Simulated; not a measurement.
# Ideal shear of a crystal plane in Al

Level of theory: DFT r2SCAN, scalar-relativistic, plane waves, PAW. The runs took a 500 eV cutoff, a Γ-centred 19×19×3 mesh and Gaussian smearing (0.15 eV). No spin polarisation. Energies are free energies at this smearing, counted from the undisturbed cell; pressure is positive in compression.

The undisturbed cell (relaxed at this level; this form isn't the usual structure):

```yaml
crystal:
  lattice:
    - [-2.82220, 0.00000, 0.00000]
    - [-1.41110, -2.44410, 0.00000]
    - [0.00000, 0.00000, 18.52412]
  atoms:
    - { symbol: Al, position: [0.00000, 0.00000, 0.68750] }
    - { symbol: Al, position: [0.00000, 0.00000, 0.18750] }
    - { symbol: Al, position: [0.33333, 0.33333, 0.81250] }
    - { symbol: Al, position: [0.33333, 0.33333, 0.31250] }
    - { symbol: Al, position: [0.00000, 0.00000, 0.93750] }
    - { symbol: Al, position: [0.00000, 0.00000, 0.43750] }
    - { symbol: Al, position: [0.66667, 0.66667, 0.06250] }
    - { symbol: Al, position: [0.66667, 0.66667, 0.56250] }
```

The cut lies on the cell's a–b face, a (0 0 1) plane (indices in the standard cell, whose axes needn't be the Cartesian ones shown) of area 6.90 Å², between layers 2.32 Å apart. Vector c is tilted by f times 1·a + 1·b (length 4.888 Å) with the atoms' Cartesian places fixed: one unrelaxed fault a cell. The traction is dγ/du, the slope of γ against the slip u in Å.

| f | γ (mJ/m²) | traction (GPa) |
| --- | --- | --- |
| 0.0000 | 0 | 0.0 |
| 0.1667 | 639 | 14.7 |
| 0.3333 | 1494 | 0.0 |
| 0.5000 | 648 | -14.2 |
| 0.6667 | 36 | 0.1 |
| 0.8333 | 180 | -0.1 |

Question: Read off the first barrier and the stress needed to climb it, and compare with Frenkel's sinusoid.

Answer: The first sampled maximum lies at f = 0.333, a slip of 1.63 Å, with γ ≈ 1494 mJ/m², which stands in for the unstable fault energy γ_us, and the steepest sampled slope before it is 14.7 GPa. A sinusoid γ = γ_us sin²(πu/λ) with its maximum there has λ = 3.26 Å and a largest slope πγ_us/λ = 14.4 GPa (1 mJ/m² per Å = 0.01 GPa). The stand-in is too high: a rotation axis of order three or more passes through this point, so the curvature is the same in every direction of the plane and the point is a peak of the γ-surface, which slip goes round.

Question: Is there a metastable fault on this line?

Answer: The samples dip to a local minimum of 36 mJ/m² at f = 0.667. If it survives relaxation and slip across the line, it is a planar fault that lets a dislocation split into partials, more widely the lower its energy. Between this point and the perfect stacking at f = 1 the samples rise only to 180 mJ/m², so slip in the opposite sense meets a far lower barrier than the first maximum.

The cut is rigid; relaxing the faces lowers these energies and usually the stresses.

In a metal these slopes depend on the k mesh and the smearing.

Cost: 6 runs of about 10 core-minutes in all, on Intel Xeon Platinum 8259CL (Skylake/Cascade Lake) (shared hosts).